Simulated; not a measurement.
## Structures of ZrB₃: which is lowest?

Plane-wave DFT with scalar-relativistic PAW potentials, cutoff 500 eV, Γ-centred meshes chosen by cell and gap, Gaussian smearing with energies taken to zero width. Every cell was relaxed (cell and atoms) in a run of its own, within the symmetry of its start. Functional: r2SCAN.

Relaxed structures (starts from databases or built by putting these elements on another compound's sites):
A. I4/mmm, 4 atoms in the computed cell, a = 3.274 Å, c = 7.803 Å; sites (symmetry × multiplicity) Zr 4/mmm × 2, B -4m2 × 4 + 4/mmm × 2; start: built
B. Pm-3n, 8 atoms in the computed cell, a = 4.400 Å; sites (symmetry × multiplicity) Zr m-3. × 2, B -4m.2 × 6; start: built
C. P6_3/mmc, 8 atoms in the computed cell, a = 4.249 Å, c = 6.340 Å; sites (symmetry × multiplicity) Zr -6m2 × 2, B -6m2 × 2 + 3m. × 4; start: built

Task: Rank them by energy. Could pressure change the order?

Result:
```tsv
structure	group	E − E(lowest) (meV/atom)	V (Å³/atom)	gap on mesh (eV)
A	I4/mmm	0.0	10.46	0.00
B	Pm-3n	353	10.65	0.00
C	P6_3/mmc	545	12.39	0.00
```

A is lowest, 353 meV/atom under B. The lowest is also the densest of these, so pressure wouldn't bring one of the others in at first order. Other structures may lie lower than all of these, and vibrations aren't counted.

Cost: 3 timed runs behind this (r2SCAN cell relaxation; inputs of 4 to 8 atoms) took 91 s to 3.5 min of wall time each, on one thread of Intel Xeon 6975P-C (Granite Rapids), where recorded. Launch command: `dft run input.yaml --threads 1 --pin off --max-ram 2560MiB --backend cpu --events-out ev --progress --plain --runs-dir out`. Some hosts were shared, and the program was a development build.
